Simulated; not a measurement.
## Debugging a calculation of Ti$_{2}$C

Someone meant to compute Ti$_{2}$C with PBE, plane waves and PAW and wrote this input.

```yaml
crystal:
  lattice:
    - [1.540698181, 0.8895225095, 4.8137698526]
    - [-1.540698181, 0.8895225095, 4.8137698526]
    - [0.0, -1.779045019, 4.8137698526]
  atoms:
    - { symbol: Ti, position: [0.24549783, 0.24549783, 0.24549783] }
    - { symbol: Ti, position: [0.75450217, 0.75450217, 0.75450217] }
    - { symbol: C, position: [0.5, 0.5, 0.5] }
basis:
  ecutwfc: 110
kpoints:
  mp_grid: { grid: [18, 18, 18] }
hamiltonian:
  xc: pbe
scf:
  occupations: { method: gaussian, width: 0.1 }
  max_iter: 60
output:
  forces: true
  stress: true
  eigenvalues: true
```

Command:

```bash
dft run input.yaml --threads 1 --pin off --max-ram 2560MiB --backend cpu --events-out ev --progress --plain --runs-dir out
```

From the log (HF is the Harris–Foulkes energy, dr2 the density residual in eV):

```text
Pseudopotential: C, paw, valence charge 4, recommended cutoff 420 eV (normal)
Crystal: 3 atoms, lattice volume = 39.583 Å³
Basis set: ecut = 110 eV, 111 PW (Γ), FFT grids on a1−a3, a2−a3, a3, exchange–correlation on 30×30×36 points (8 copies of the dense FFT grid, shifted against one another)
Bands: 18, of which v1, the nominal top of the filled ones, is band 14 counted from 1 (13 counted from 0)
Symmetry: 12 space group operations
Space group: R-3m (ITA 166), of the structure as read, at distance tolerance 3.4e-5 Å
k-points: 580 of 5832
Initial density: superposition of atomic densities, corrected by the library's trained network
SCF iter   1: HF=-5144.217303 eV  Δρ=4.33e-1  dr2=4.94e1
SCF iter   2: HF=-5119.102942 eV  Δρ=2.48e-1  dr2=1.65e1
SCF iter   3: HF=-5108.190644 eV  Δρ=2.67e-2  dr2=3.58e-1
SCF iter   4: HF=-5108.240014 eV  Δρ=4.14e-3  dr2=5.11e-3
SCF iter   5: HF=-5108.239456 eV  Δρ=1.31e-3  dr2=7.03e-4
SCF iter   6: HF=-5108.239430 eV  Δρ=2.79e-4  dr2=3.49e-5
SCF iter   7: HF=-5108.238279 eV  Δρ=6.71e-5  dr2=1.86e-6
SCF iter   8: F=-5108.238278 eV  HF=-5108.238278 eV  Δρ=1.10e-5  dr2=5.04e-8
the search or the solves at the SCF's close seem to have found levels that the self-consistency loop had missed (the run counts 1). By its estimate they hold under 1e-12 electrons; where the run keeps them, the occupations were computed again with them
SCF 1 converged in 8 iterations: F = -5108.238278 eV  dr2 = 5.04e-8
SCF converged after 8 iterations
Free energy (F): -5108.238278 eV
E sigma→0 (E₀):  -5108.233603 eV
Entropy (-TS):   -0.009351 eV (-3.117 meV/atom)
Fermi energy:    14.924306 eV
--- Forces (eV/Å), atoms counted from 1 ---
  atom   1  Ti    -0.00000000    -0.00000000     6.56709458
  atom   2  Ti     0.00000000     0.00000000    -6.56709458
  atom   3  C      0.00000000    -0.00000000     0.00000000
--- Stress (GPa, compression-positive) ---
      -10.149596       0.000000       0.000000
        0.000000     -10.149596      -0.000000
        0.000000      -0.000000       2.011867
  P = ⅓ Tr σ = -6.0958 GPa (-60.958 kbar)
```

Question: The run converged, but its numbers aren't those of the intended crystal and state. Why?

Answer: The fault is a cutoff far under the potentials' need. The plane waves can't represent the pseudo-wavefunctions. The cure is the recommended cutoff.

Mended input, as a difference (which also takes the iteration limit of the reference run):

```diff
 basis:
-  ecutwfc: 110
+  ecutwfc: 420
 scf:
-  max_iter: 60
```

With the mended input the run converges and gives no gap, a pressure of 0.55 GPa. The faulty run's energy lay 48.00 eV per atom higher.

The mended run took 27 s on 1 thread of Arm Neoverse V1 (shared host), peak memory 0.57 GiB.